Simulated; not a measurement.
# AlIr (Pm-3m): further runs

One crystal, AlIr, is run at these levels: PBE; tasks: relaxation of cell and atoms, single point.

Everything below comes from runs of the program. Logs are shortened: lines on timing, memory, paths and dates and some standing lists are left out, and cuts for length are marked.

**1. The structure**

The structure is cubic, space group Pm-3m (No. 221). The conventional cell has a = 2.995 Å, b = 2.995 Å, c = 2.995 Å, α = 90.00°, β = 90.00°, γ = 90.00°. Around Ir (site symmetry m-3m) lie 8 Al at 2.59 Å. Al (site symmetry m-3m) is surrounded by 8 Ir at 2.59 Å.

The cell comes from a database or a generator and needn't be the stable form of this composition.

**2. Relaxation of cell and atoms, PBE, target pressure 30 GPa, at which the enthalpy is minimised**

File input.yaml:

```yaml
crystal:
  lattice:
    - [2.99455485, 0.0, 0.0]
    - [0.0, 2.99455485, 0.0]
    - [0.0, 0.0, 2.99455485]
  atoms:
    - { symbol: Ir, position: [0.5, 0.5, 0.5] }
    - { symbol: Al, position: [0.0, 0.0, 0.0] }
hamiltonian:
  xc: pbe
  pseudopotentials: { kind: paw }
kpoints:
  mp_grid: { grid: [9, 9, 9] }
scf:
  occupations: { method: fermi_dirac, width: 0.05 }
output:
  forces: true
  stress: true
  eigenvalues: true
relax:
  f_tol: 0.01
  max_steps: 40
  cell: { stress_tol: 0.05, p_target: 30.0 }
```

Potentials or basis: built-in PAW.

The run is started by

```console
$ dft run input.yaml --threads 2 --pin off --max-ram 5632MiB --backend cpu --events-out ev --progress --plain --runs-dir out
```

Log:

```text
Warning: RAYON_NUM_THREADS=2 ignored (pool sized by the plan → 2); use --threads N
Engine: dft, aarch64-unknown-linux-gnu
Pseudopotentials: kind: paw
Pseudopotential: Ir, paw, valence charge 17, recommended cutoff 420 eV (normal), Ir.paw
Pseudopotential: Al, paw, valence charge 3, recommended cutoff 420 eV (normal), Al.paw
Functional definition: PBE
  parameter kappa = 0.804
  parameter beta = 0.06672455060314922
  exchange = pbe_x(kappa = kappa, mu = beta*pi^2/3)
  correlation = pbe_c(beta = beta)
Crystal: 2 atoms, lattice volume = 26.853 Å³
Basis set: ecut = 420 eV, 515 PW (Γ), exchange–correlation on 48×48×48 points (8 copies of the dense FFT grid, shifted against one another)
Bands: 14, of which v1, the nominal top of the filled ones, is band 10 counted from 1 (9 counted from 0)
Symmetry: 48 space group operations
Space group: Pm-3m (ITA 221), of the structure as read, at distance tolerance 3.0e-5 Å
k-points: 35 of 729
Non-local potential: Ir, projectors of the file, l = 0: 3, l = 1: 2, l = 2: 2, l = 3: 1
Non-local potential: Al, projectors of the file, l = 0: 2, l = 1: 2, l = 2: 1
PAW form: soft (Blöchl's): semilocal exchange-correlation on the pseudo side does not see the compensation charge
PAW one-centre angular grid: Ir, 590 points (default); XC on 64 Gauss nodes
PAW one-centre angular grid: Al, 110 points (default); XC on 64 Gauss nodes
Initial density: superposition of atomic densities (neutral atoms: chi_scale 0, normalization atom), corrected by the library's trained network
Initial wavefunctions: pseudopotential atomic-orbital guess
Functional: x = pbe(κ = 0.804, μ = 0.2195149727645171), c = pbe(β = 0.06672455060314922)
SCF iter   1: F=—  HF=-12474.660669 eV  |F-HF|=—  |Δ(HF+E_count)|=         —  Δρ=3.08e-3  dr2=8.36e-4  ethr=1.77e-3  ⟨swp⟩=4.4  Hψ=2323  notcnv=0
preconditioner: auto → none  [insulator: Δε(μ)=0.139 eV  Ē_g=9.666 eV  σ=0.050 eV  W_gap=0.57  n_scr=6 (ndim 8)  ℏωp=24.8 eV  f_vac=0.000  D(μ)=0.46/eV (n_scr^D=0)  ε∞_Penn≈7.6]
SCF iter   2: F=—  HF=-12474.661165 eV  |F-HF|=—  |Δ(HF+E_count)|=   4.97e-4  Δρ=1.53e-3  dr2=1.72e-4  ethr=4.18e-6  ⟨swp⟩=2.1  Hψ=970  notcnv=0
SCF iter   3: F=—  HF=-12474.661246 eV  |F-HF|=—  |Δ(HF+E_count)|=   8.10e-5  Δρ=1.07e-4  dr2=1.58e-6  ethr=8.59e-7  ⟨swp⟩=2.1  Hψ=648  notcnv=0
SCF iter   4: F=—  HF=-12474.661231 eV  |F-HF|=—  |Δ(HF+E_count)|=   1.49e-5  Δρ=2.72e-5  dr2=4.73e-8  ethr=7.88e-9  ⟨swp⟩=2.5  Hψ=777  notcnv=0
iter 5 did not close the SCF: its close was put off for the readings that it lacked (scf_convergence_deferred on its scf_iter line)
SCF iter   5: F=-12474.661231 eV  HF=-12474.661231 eV  |F-HF|=5.06e-10  |Δ(HF+E_count)|=   3.78e-8  Δρ=3.84e-6  dr2=1.73e-9  ethr=2.37e-10  ⟨swp⟩=2.3  Hψ=724  notcnv=0
SCF iter   6: F=-12474.661231 eV  HF=-12474.661231 eV  |F-HF|=1.82e-12  |Δ(HF+E_count)|=   1.16e-9  Δρ=4.76e-7  dr2=2.32e-11  ethr=8.64e-12  ⟨swp⟩=1.9  Hψ=1439  notcnv=0
SCF 1 converged in 6 iterations: F = -12474.661231 eV  dr2 = 2.32e-11
relax step   1: F+E_penalty+E_count = -12474.66123141 eV  Δ(F+E_penalty+E_count) = +0.000e0 eV  max|allowed force component| = 7.047e-29 eV/Å  Δτ_max = 0.0000 Å  P = +4.894 GPa  Ω = 26.853 Å³  (6 SCF iters, dr2 threshold 1.00e-7 eV, accepted)
Crystal: 2 atoms, lattice volume = 23.198 Å³
Basis set: ecut = 420 eV, 461 PW (Γ), exchange–correlation on 48×48×48 points (8 copies of the dense FFT grid, shifted against one another)
Initial density: handed on by an earlier stage of this run
Initial wavefunctions: those handed on with the density
iter 1 solved again at ethr=1.17e-4 eV; its pass at ethr=3.10e-3 eV (dr2=2.33e-2 eV) is discarded
SCF iter   1: F=—  HF=-12474.054558 eV  |F-HF|=—  |Δ(HF+E_count)|=         —  Δρ=1.10e-2  dr2=2.38e-2  ethr=1.17e-4  ⟨swp⟩=1.0  Hψ=3228  notcnv=0
preconditioner: auto → none  [insulator: Δε(μ)=0.154 eV  Ē_g=11.042 eV  σ=0.050 eV  W_gap=0.50  n_scr=6 (ndim 8)  ℏωp=26.7 eV  f_vac=0.000  D(μ)=0.23/eV (n_scr^D=0)  ε∞_Penn≈6.8]
SCF iter   2: F=—  HF=-12474.044252 eV  |F-HF|=—  |Δ(HF+E_count)|=   1.03e-2  Δρ=4.15e-3  dr2=2.15e-3  ethr=1.17e-4  ⟨swp⟩=2.3  Hψ=777  notcnv=0
SCF iter   3: F=—  HF=-12474.042562 eV  |F-HF|=—  |Δ(HF+E_count)|=   1.69e-3  Δρ=6.16e-4  dr2=4.91e-5  ethr=1.08e-5  ⟨swp⟩=2.1  Hψ=744  notcnv=0
SCF iter   4: F=—  HF=-12474.042538 eV  |F-HF|=—  |Δ(HF+E_count)|=   2.39e-5  Δρ=4.74e-5  dr2=1.42e-7  ethr=2.45e-7  ⟨swp⟩=2.5  Hψ=695  notcnv=0
iter 5 did not close the SCF: its close was put off for the readings that it lacked (scf_convergence_deferred on its scf_iter line)
SCF iter   5: F=-12474.042538 eV  HF=-12474.042538 eV  |F-HF|=3.95e-10  |Δ(HF+E_count)|=   1.24e-7  Δρ=5.46e-6  dr2=2.61e-9  ethr=7.12e-10  ⟨swp⟩=2.6  Hψ=850  notcnv=0
SCF iter   6: F=-12474.042538 eV  HF=-12474.042538 eV  |F-HF|=1.46e-11  |Δ(HF+E_count)|=  4.35e-10  Δρ=2.59e-7  dr2=8.71e-12  ethr=1.30e-11  ⟨swp⟩=1.2  Hψ=1629  notcnv=0
SCF 2 converged in 6 iterations: F = -12474.042538 eV  dr2 = 8.71e-12
relax step   2: F+E_penalty+E_count = -12474.04253797 eV  Δ(F+E_penalty+E_count) = +6.187e-1 eV  max|allowed force component| = 4.076e-30 eV/Å  Δτ_max = 0.0000 Å  P = +55.871 GPa  Ω = 23.198 Å³  energy of the carried Pulay correction = +1.789e-3 eV  (6 SCF iters, dr2 threshold 2.00e-7 eV, accepted)
Crystal: 2 atoms, lattice volume = 24.920 Å³
iter 1 solved again at ethr=3.10e-5 eV; its pass at ethr=3.10e-3 eV (dr2=6.19e-3 eV) is discarded
SCF iter   1: F=—  HF=-12474.480987 eV  |F-HF|=—  |Δ(HF+E_count)|=         —  Δρ=5.37e-3  dr2=6.25e-3  ethr=3.10e-5  ⟨swp⟩=1.0  Hψ=3073  notcnv=0
preconditioner: auto → none  [insulator: Δε(μ)=0.153 eV  Ē_g=10.381 eV  σ=0.050 eV  W_gap=0.56  n_scr=6 (ndim 8)  ℏωp=25.8 eV  f_vac=0.000  D(μ)=0.33/eV (n_scr^D=0)  ε∞_Penn≈7.2]
SCF iter   2: F=—  HF=-12474.478503 eV  |F-HF|=—  |Δ(HF+E_count)|=   2.48e-3  Δρ=2.11e-3  dr2=6.72e-4  ethr=3.10e-5  ⟨swp⟩=2.1  Hψ=649  notcnv=0
SCF iter   3: F=—  HF=-12474.478033 eV  |F-HF|=—  |Δ(HF+E_count)|=   4.70e-4  Δρ=2.81e-4  dr2=1.37e-5  ethr=3.36e-6  ⟨swp⟩=2.1  Hψ=641  notcnv=0
SCF iter   4: F=—  HF=-12474.478036 eV  |F-HF|=—  |Δ(HF+E_count)|=   2.89e-6  Δρ=2.77e-5  dr2=4.31e-8  ethr=6.87e-8  ⟨swp⟩=2.4  Hψ=694  notcnv=0
iter 5 did not close the SCF: its close was put off for the readings that it lacked (scf_convergence_deferred on its scf_iter line)
SCF iter   5: F=-12474.478036 eV  HF=-12474.478036 eV  |F-HF|=7.15e-10  |Δ(HF+E_count)|=   4.31e-8  Δρ=2.75e-6  dr2=1.36e-9  ethr=2.15e-10  ⟨swp⟩=2.6  Hψ=814  notcnv=0
SCF iter   6: F=-12474.478036 eV  HF=-12474.478036 eV  |F-HF|=1.82e-12  |Δ(HF+E_count)|=  8.55e-11  Δρ=1.42e-7  dr2=1.97e-12  ethr=6.81e-12  ⟨swp⟩=1.1  Hψ=1397  notcnv=0
SCF 3 converged in 6 iterations: F = -12474.478036 eV  dr2 = 1.97e-12
[... 13 lines left out ...]
SCF 4 converged in 6 iterations: F = -12474.445166 eV  dr2 = 4.66e-14
relax step   4: F+E_penalty+E_count = -12474.44516633 eV  Δ(F+E_penalty+E_count) = +3.287e-2 eV  max|allowed force component| = 3.722e-30 eV/Å  Δτ_max = 0.0000 Å  P = +29.720 GPa  Ω = 24.734 Å³  energy of the carried Pulay correction = +1.007e-3 eV  (6 SCF iters, dr2 threshold 2.00e-7 eV, accepted)
Crystal: 2 atoms, lattice volume = 24.714 Å³
iter 1 solved again at ethr=3.98e-9 eV; its pass at ethr=3.10e-3 eV (dr2=7.95e-7 eV) is discarded
SCF iter   1: F=—  HF=-12474.441517 eV  |F-HF|=—  |Δ(HF+E_count)|=         —  Δρ=6.11e-5  dr2=8.35e-7  ethr=3.98e-9  ⟨swp⟩=2.0  Hψ=2952  notcnv=0
preconditioner: auto → none  [insulator: Δε(μ)=0.151 eV  Ē_g=10.445 eV  σ=0.050 eV  W_gap=0.53  n_scr=6 (ndim 8)  ℏωp=25.9 eV  f_vac=0.000  D(μ)=0.28/eV (n_scr^D=0)  ε∞_Penn≈7.1]
iter 2 did not close the SCF: its close was put off for the readings that it lacked (scf_convergence_deferred on its scf_iter line)
SCF iter   2: F=-12474.441523 eV  HF=-12474.441523 eV  |F-HF|=8.02e-8  |Δ(HF+E_count)|=   5.80e-6  Δρ=2.29e-5  dr2=7.49e-8  ethr=3.98e-9  ⟨swp⟩=2.7  Hψ=714  notcnv=0
iter 3 did not close the SCF: its close was put off for the readings that it lacked (scf_convergence_deferred on its scf_iter line)
SCF iter   3: F=-12474.441523 eV  HF=-12474.441523 eV  |F-HF|=1.79e-9  |Δ(HF+E_count)|=   5.22e-8  Δρ=3.63e-6  dr2=2.14e-9  ethr=3.75e-10  ⟨swp⟩=2.1  Hψ=633  notcnv=0
iter 4 did not close the SCF: its close was put off for the readings that it lacked (scf_convergence_deferred on its scf_iter line)
SCF iter   4: F=-12474.441523 eV  HF=-12474.441523 eV  |F-HF|=1.09e-11  |Δ(HF+E_count)|=  9.33e-10  Δρ=2.98e-7  dr2=4.51e-12  ethr=1.07e-11  ⟨swp⟩=2.4  Hψ=689  notcnv=0
iter 5 did not close the SCF: its close was put off for the readings that it lacked (scf_convergence_deferred on its scf_iter line)
SCF iter   5: F=-12474.441523 eV  HF=-12474.441523 eV  |F-HF|=7.28e-12  |Δ(HF+E_count)|=  5.46e-12  Δρ=3.01e-8  dr2=1.15e-13  ethr=1.00e-12  ⟨swp⟩=1.0  Hψ=490  notcnv=0
SCF iter   6: F=-12474.441523 eV  HF=-12474.441523 eV  |F-HF|=5.46e-12  |Δ(HF+E_count)|=    0.00e0  Δρ=1.90e-9  dr2=9.31e-16  ethr=1.00e-12  ⟨swp⟩=1.0  Hψ=1120  notcnv=0
SCF 5 converged in 6 iterations: F = -12474.441523 eV  dr2 = 9.31e-16
relax step   5: F+E_penalty+E_count = -12474.44152279 eV  Δ(F+E_penalty+E_count) = +3.644e-3 eV  max|allowed force component| = 7.139e-29 eV/Å  Δτ_max = 0.0000 Å  P = +30.004 GPa  Ω = 24.714 Å³  energy of the carried Pulay correction = +1.016e-3 eV  (6 SCF iters, dr2 threshold 1.96e-7 eV, accepted)
Basis set: ecut = 420 eV, 461 PW (Γ), exchange–correlation on 40×40×40 points (8 copies of the dense FFT grid, shifted against one another)
Initial wavefunctions: pseudopotential atomic-orbital guess (no wavefunctions were taken with the density)
iter 1 solved again at ethr=5.21e-9 eV; its pass at ethr=3.10e-3 eV (dr2=1.04e-6 eV) is discarded
SCF iter   1: F=—  HF=-12474.440482 eV  |F-HF|=—  |Δ(HF+E_count)|=         —  Δρ=2.34e-4  dr2=2.11e-6  ethr=5.21e-9  ⟨swp⟩=3.4  Hψ=3937  notcnv=0
preconditioner: auto → none  [insulator: Δε(μ)=0.151 eV  Ē_g=10.446 eV  σ=0.050 eV  W_gap=0.53  n_scr=6 (ndim 8)  ℏωp=25.9 eV  f_vac=0.000  D(μ)=0.28/eV (n_scr^D=0)  ε∞_Penn≈7.1]
SCF iter   2: F=—  HF=-12474.440466 eV  |F-HF|=—  |Δ(HF+E_count)|=   1.63e-5  Δρ=1.10e-4  dr2=4.03e-7  ethr=5.21e-9  ⟨swp⟩=2.4  Hψ=789  notcnv=0
SCF iter   3: F=—  HF=-12474.440466 eV  |F-HF|=—  |Δ(HF+E_count)|=   1.86e-7  Δρ=9.44e-6  dr2=3.43e-9  ethr=2.01e-9  ⟨swp⟩=3.0  Hψ=840  notcnv=0
SCF iter   4: F=—  HF=-12474.440466 eV  |F-HF|=—  |Δ(HF+E_count)|=   5.44e-9  Δρ=1.82e-6  dr2=2.00e-10  ethr=1.72e-11  ⟨swp⟩=2.0  Hψ=840  notcnv=0
iter 5 did not close the SCF: its close was put off for the readings that it lacked (scf_convergence_deferred on its scf_iter line)
SCF iter   5: F=-12474.440466 eV  HF=-12474.440466 eV  |F-HF|=1.82e-12  |Δ(HF+E_count)|=  2.00e-10  Δρ=6.93e-8  dr2=1.59e-12  ethr=1.00e-12  ⟨swp⟩=1.9  Hψ=645  notcnv=0
SCF iter   6: F=-12474.440466 eV  HF=-12474.440466 eV  |F-HF|=3.64e-12  |Δ(HF+E_count)|=  5.46e-12  Δρ=1.65e-8  dr2=4.70e-14  ethr=1.00e-12  ⟨swp⟩=3.1  Hψ=1722  notcnv=0
SCF 6 converged in 6 iterations: F = -12474.440466 eV  dr2 = 4.70e-14
relax step   6: F+E_penalty+E_count = -12474.44046636 eV  Δ(F+E_penalty+E_count) = +1.056e-3 eV  max|allowed force component| = 3.129e-29 eV/Å  Δτ_max = 0.0000 Å  P = +30.009 GPa  Ω = 24.714 Å³  stress off target by 8.57e-3 GPa  SCF on the basis re-selected at this cell (its energy is not comparable with the rows above)  (6 SCF iters)
basis re-selected at this cell: Δ(F+E_penalty+E_count) = +1.056e-3 eV, ΔP = +0.005 GPa vs the last step (what re-selecting the basis moved, of the pressure what is left beyond the Pulay correction that the steps carried, after the strain that the cell walked since its last selection, with what the two solves' SCF thresholds leave and, on support functions, any second-order correction that the steps lacked; it is no measure of the basis error at this ecutwfc). The dense FFT grid was sized anew with the basis: this SCF ran on 20×20×20 points, the steps before it on 24×24×24, so part of this shift can come from that change (see relax.cell in the input reference). This SCF's stress stands 8.57e-3 GPa from its target on what of the cell is left free (relax.cell.stress_tol is 5.00e-2 GPa) and its largest allowed force component is 3.13e-29 eV/Å (relax.f_tol is 1.00e-2 eV/Å): within both
SCF converged after 6 iterations
Free energy (F): -12474.440466 eV
Harris-Foulkes:  -12474.440466 eV  (|F-HF|=3.64e-12)
Internal energy: -12474.438024 eV  (E = F + TS)
E sigma→0 (E₀):  -12474.439245 eV
Entropy (-TS):   -0.002442 eV (-1.221 meV/atom)
Fermi energy:    20.957670 eV
--- Per-component energies (eV) ---
  E_band       = -128.304251
  E_kinetic    = 657.585971
  E_local      = -1540.619790  (includes V_loc(G=0)·N_el)
  E_nonlocal   = 83.000626
  E_hartree    = 621.905206
  E_xc         = -312.361031
  E_vxc        = -335.212592  (∫ρ·V_xc dr)
  E_paw        = -9691.849335  (= ΣΔE_a)
  E_vpaw       = -236.868932  (= ΣTr[D̂ρ^β])
  E_aug_tail   = 0.000063  (compensation charges beyond the density's cutoff)
  E_ewald      = -2292.099733
  E_smearing   = -0.002442  (= −TS)
  E_closure    = 0.000000  (closes the sum)
  Σ components = -12474.440466   (vs F -12474.440466, Δ=0.00e0)
--- Forces (eV/Å), atoms counted from 1 ---
  atom   1  Ir    -0.00000000     0.00000000    -0.00000000
  atom   2  Al    -0.00000000     0.00000000     0.00000000
  max |Σ_I F_I| component: 6.36e-29 eV/Å
--- Stress (GPa, compression-positive) ---
       30.008570      -0.000000      -0.000000
        0.000000      30.008570       0.000000
       -0.000000       0.000000      30.008570
  P = ⅓ Tr σ = 30.0086 GPa (300.086 kbar)
--- Band table (eV; the first three rows and the last of 35) ---
  k-point 0: bands = ["-71.9685", "-28.8434", "-28.8434", "-28.8434", "7.9032", "14.4059", "14.4059", "18.9965", "18.9965", "18.9965", "25.4061", "25.4061", "25.4061", "31.1290"]
  k-point 1: bands = ["-71.9675", "-28.8693", "-28.8413", "-28.8413", "8.1713", "14.4966", "14.5238", "18.6460", "18.6460", "19.0335", "24.3068", "25.9376", "25.9376", "30.3705"]
  k-point 2: bands = ["-71.9650", "-28.9344", "-28.8360", "-28.8360", "8.9368", "14.7055", "14.7397", "17.9174", "17.9174", "19.1288", "22.5421", "27.1974", "27.1974", "28.8452"]
  k-point 34: bands = ["-71.9441", "-29.0097", "-29.0094", "-29.0094", "13.3974", "13.6040", "13.6040", "20.2400", "20.2400", "21.6822", "22.6772", "23.5550", "23.5550", "28.7924"]
--- Relaxed structure (5 steps of the walk, 5 accepted, 1 SCFs on fresh bases) ---
  F+E_penalty+E_count = -12474.44046636 eV   max|allowed force component| = 3.129e-29 eV/Å   (the final SCF, on the basis selected at the relaxed cell)
  cell:  # Å, volume = 24.7140 Å³
    - [2.912823894583019, -5.954333411397204e-33, 1.221761808470653e-33]
    - [-5.92223457899075e-33, 2.912823894583019, -1.2839532962581572e-34]
    - [4.834886631222122e-34, -1.2839532962581572e-34, 2.912823894583019]
  atoms:
    - { symbol: Ir, position: [0.49999999999999994, 0.49999999999999994, 0.49999999999999994] }
    - { symbol: Al, position: [-5.359533221854314e-36, -5.359533221850848e-36, -5.359533221846317e-36] }
```

Run time: 2.8 s. Hardware: 2 threads of Arm Neoverse V2, shared host; peak memory 0.29 GiB.

What came out:

```yaml
Free_energy: -12474.4405 eV
Relaxed_volume: 12.36 Å³/atom
Relaxed_cell: a = 2.913 Å, b = 2.913 Å, c = 2.913 Å, α = 90.00°, β = 90.00°, γ = 90.00°
Space_group_after_relaxing_to_0.05_Å: Pm-3m (No. 221)
Energy_change_on_relaxing_the_enthalpy_is_what_falls: +110.4 meV/atom
Ionic_steps: 6
Pressure_after_relaxing: 30.0 GPa
Band_gap_on_the_k_mesh: none (metal or under the smearing width)
```

The path:
```
step  energy change (eV)  largest force (eV/Å)  volume (Å³)
   1              0.0000                0.0000        26.85
   2              0.6187                0.0000        23.20
   3              0.1832                0.0000        24.92
   4              0.2161                0.0000        24.73
   5              0.2197                0.0000        24.71
   6              0.2208                0.0000        24.71
```

Final structure:
```xyz
2
Lattice="2.9128 0.0000 0.0000 0.0000 2.9128 0.0000 0.0000 0.0000 2.9128" Properties=species:S:1:pos:R:3 pbc="T T T"
Ir    1.4564    1.4564    1.4564
Al    0.0000    0.0000    0.0000
```

Levels at points of the mesh, in eV from the Fermi level:
```tsv
k point	band 8	band 9	band 10	band 11	band 12	band 13
(0.00, 0.00, 0.00)	-1.96	-1.96	-1.96	4.45	4.45	4.45
```

Caveat: the plane-wave basis is chosen anew once the cell has moved, so the energies of steps on either side of that aren't comparable.

**3. Single point, PBE**

input.yaml, as its differences from that of step 2:

```diff
@@ -19,5 +19 @@
   eigenvalues: true
-relax:
-  f_tol: 0.01
-  max_steps: 40
-  cell: { stress_tol: 0.05, p_target: 30.0 }
```

Potentials or basis: built-in PAW.

The run is started by

```console
$ dft run input.yaml --threads 2 --pin off --max-ram 5632MiB --backend cpu --events-out ev --progress --plain --runs-dir out
```

Log:

```text
Warning: RAYON_NUM_THREADS=2 ignored (pool sized by the plan → 2); use --threads N
[... 9 set-up lines as earlier in the session ...]
Crystal: 2 atoms, lattice volume = 26.853 Å³
Basis set: ecut = 420 eV, 515 PW (Γ), exchange–correlation on 48×48×48 points (8 copies of the dense FFT grid, shifted against one another)
Bands: 14, of which v1, the nominal top of the filled ones, is band 10 counted from 1 (9 counted from 0)
[... 2 set-up lines as earlier in the session ...]
k-points: 35 of 729
[... 29 lines left out ...]
  E_nonlocal   = 82.333948
  E_hartree    = 651.647089
  E_xc         = -310.356686
  E_vxc        = -332.563495  (∫ρ·V_xc dr)
  E_paw        = -9691.245403  (= ΣΔE_a)
  E_vpaw       = -236.219536  (= ΣTr[D̂ρ^β])
  E_aug_tail   = 0.000060  (compensation charges beyond the density's cutoff)
  E_ewald      = -2229.541019
  E_smearing   = -0.003855  (= −TS)
  E_closure    = 0.000000  (closes the sum)
  Σ components = -12474.661231   (vs F -12474.661231, Δ=0.00e0)
--- Forces (eV/Å), atoms counted from 1 ---
  atom   1  Ir     0.00000000    -0.00000000     0.00000000
  atom   2  Al    -0.00000000     0.00000000     0.00000000
  max |Σ_I F_I| component: 2.94e-29 eV/Å
--- Stress (GPa, compression-positive) ---
        4.893601       0.000000       0.000000
        0.000000       4.893601       0.000000
        0.000000       0.000000       4.893601
  P = ⅓ Tr σ = 4.8936 GPa (48.936 kbar)
--- Band table (eV; the first three rows and the last of 35) ---
  k-point 0: bands = ["-73.7284", "-30.5941", "-30.5941", "-30.5941", "6.7064", "13.1341", "13.1341", "17.1709", "17.1709", "17.1709", "23.2105", "23.2105", "23.2105", "28.8079"]
  k-point 1: bands = ["-73.7277", "-30.6127", "-30.5926", "-30.5926", "6.9553", "13.2152", "13.2280", "16.8620", "16.8620", "17.2027", "22.1185", "23.7018", "23.7018", "28.1761"]
  k-point 2: bands = ["-73.7261", "-30.6597", "-30.5889", "-30.5889", "7.6717", "13.3388", "13.4318", "16.2154", "16.2154", "17.2847", "20.3915", "24.8901", "24.8901", "26.8590"]
  k-point 34: bands = ["-73.7125", "-30.7151", "-30.7149", "-30.7149", "12.1100", "12.3205", "12.3205", "18.2881", "18.2881", "19.7176", "20.3460", "21.4692", "21.4692", "25.9882"]
```

Run time: 0.47 s. Hardware: 2 threads of Arm Neoverse V2, shared host; peak memory 0.27 GiB.

What came out:

```
Free energy            : -12474.6612 eV
Pressure               : 4.9 GPa
Band gap on the k mesh : none (metal or under the smearing width)
```

The run has no spin-orbit coupling, so splittings on Ir are missing.
